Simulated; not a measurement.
Nb$_{2}$CN: what symmetry allows forces and stress to be

```xyz
4
Lattice="1.5589 0.8665 5.0562 -1.5589 0.8665 5.0562 0.0000 -1.7833 5.0651" Properties=species:S:1:pos:R:3 pbc="T T T"
Nb    0.0000   -0.0038   11.3129
Nb    0.0000    0.1106    3.9471
C     0.0000   -0.0799   -0.0155
N     0.0000   -0.1024    7.5218
```

Theory: DFT PBE, scalar-relativistic, plane waves, PAW.

Settings: cutoff 420 eV, Γ-centred mesh 14×14×14 on the computed 4-atom cell, Gaussian smearing of 0.10 eV; no spin polarisation.

This distorted cell has space group Cm, with 2 operations.

Without a calculation: in which directions can each atom feel a force?

A force must be left unchanged by every operation that keeps its atom in place, so it lies in the space that those operations leave fixed. Atoms that the group maps onto each other feel forces of one size.
```
atom site symmetry operations at the site equivalent to atom allowed force (Cartesian)
 Nb1              m                       2                   1  in the plane normal to (1.00, 0.00, 0.00)
 Nb2              m                       2                   2  in the plane normal to (1.00, 0.00, 0.00)
  C3              m                       2                   3  in the plane normal to (1.00, 0.00, 0.00)
  N4              m                       2                   4  in the plane normal to (1.00, 0.00, 0.00)
```

That leaves 8 independent force components of 12, tied by 2 conditions that the forces sum to zero, so 6 remain. A relaxation in this cell that keeps the symmetry moves the atoms in these directions alone.

And the stress tensor?

It must be invariant under the point group, which leaves 4 independent components: xz, xy vanish.

Do the computed values obey this?

Yes. Forces (eV/Å):
```
Nb1  0.000 -1.827  0.601
Nb2  0.000 -2.562 -2.277
C3   0.000  3.321  0.683
N4   0.000  1.068  0.993
```

Stress (GPa, compression positive, xx yy zz yz xz xy): 27.49 27.67 29.37 5.20 0.00 0.00. The program imposes the same operations on density, forces and stress, so this confirms the analysis and is no independent test of the calculation.

Spin polarisation was left out, and a magnetic state may lie lower.

The PBE single point behind this (4 atoms in its input) took 31 s on one thread (processor not recorded). The command was `dft run input.yaml --threads 1 --pin off --max-ram 1331MiB --backend cpu --events-out ev --progress --plain --runs-dir out`. The program was a development build.
